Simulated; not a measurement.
The system is FeO.

```
CELL_PARAMETERS angstrom
2.68236 -1.52443 0.00000
2.68236 1.52443 0.00000
-0.23431 0.00000 5.26945
ATOMIC_POSITIONS crystal
Fe 0.00000 0.00000 0.50000
Fe 0.00000 0.00000 0.00000
O 0.33547 0.33547 0.74430
O 0.66453 0.66453 0.25570
```

The cell comes from a database or a generator and needn't be the stable form of this composition.

Base run:

| Quantity | Value |
| --- | --- |
| Program | unnamed code |
| Functional | PBEsol |
| Potentials or basis | all-electron LAPW, scalar-relativistic |
| Cutoff | 319 eV |
| Density cutoff | 1275 eV |
| Basis error allowed | 0.002 eV/atom |
| k mesh | 10 × 10 × 5 |
| Occupations | fermi-dirac, width 0.05 eV |
| Spin | collinear spin, ferromagnetic start |
| Starting moments | [3.0, 3.0, 0.0, 0.0] μB |

Its results: pressure -20.8 GPa; net moment 0.06 μB per cell; site moments Fe +3.40, -3.37; O +0.01 μB.

**Question.** The run is repeated on the same cell with these changes: functional from PBEsol to r2SCAN. What comes out?

**Answer.** Pressure -13.7 GPa; net moment 8.00 μB per cell; site moments Fe +3.71, +3.62; O +0.29 μB.

Caveats: only a ferromagnetic start was run, and an antiferromagnetic order may lie lower in energy (some runs).

Not every run made on this cell is shown here.

Wall time of the runs with 4 atoms in the input: PBEsol band structure, 58 s; r2SCAN band structure, 3.6 min. They ran on 4 threads of Arm Neoverse V2. Launch command: `dft run input.yaml --threads 4 --pin off --max-ram 12288MiB --backend cpu --events-out ev --progress --plain --runs-dir out`. Each time covers all that its run computed. The hosts were shared, and the program was a development build.
